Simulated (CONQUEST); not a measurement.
Crystal: SiRu.

```xyz
2
Lattice="2.9161 0.0000 0.0000 0.0000 2.9161 0.0000 0.0000 0.0000 2.9161" Properties=species:S:1:pos:R:3 pbc="T T T"
Ru    0.0000    0.0000    0.0000
Si    1.4581    1.4581    1.4581
```

The cell comes from a database or a generator and needn't be the stable form of this composition.

```yaml
Program: CONQUEST 1.3
Task: single point
Functional: PBEsol
Potentials_or_basis: PseudoDojo NC PBEsol, DZP, grid cutoff 120 Ha
k_mesh: 9 × 9 × 9
Occupations: fermi-dirac, width 0.05 eV
Spin: no spin polarisation
```

On this cell: pressure 4.9 GPa; largest force zero by symmetry; band gap on the k mesh none (metal or under the smearing width).

The same run follows on a disturbed copy (atoms moved at random, drawn with an rms of 0.05 Å):

```
Ru Si
1.0
     2.91612    0.00000    0.00000
     0.00000    2.91612    0.00000
     0.00000    0.00000    2.91612
Ru Si
1 1
Direct
  0.99249 0.98727 0.00676
  0.50974 0.51272 0.50381
```

What does the disturbed cell give?

The energy (extrapolated to zero smearing) moves by +10.7 meV/atom; pressure 5.0 GPa; largest force 0.485 eV/Å; band gap on the k mesh none (metal or under the smearing width).

Forces on the atoms (eV/Å):
```
Ru   0.271  0.391 -0.045
Si  -0.269 -0.400  0.048
```

Stress tensor (GPa, compression positive):
```
 5.07  0.78  0.12
 0.78  4.85 -0.04
 0.12 -0.04  5.12
```

Caveats: the basis of atomic orbitals isn't converged, which shifts pressures, moduli and gaps.

Of two timed runs behind this (PBEsol single point), the shorter took 65 s of wall time and the longer 68 s, on one thread of Intel Xeon 6975P-C (Granite Rapids). Launch command: `OMP_NUM_THREADS=1 Conquest`. The hosts were shared, so the times are rough.
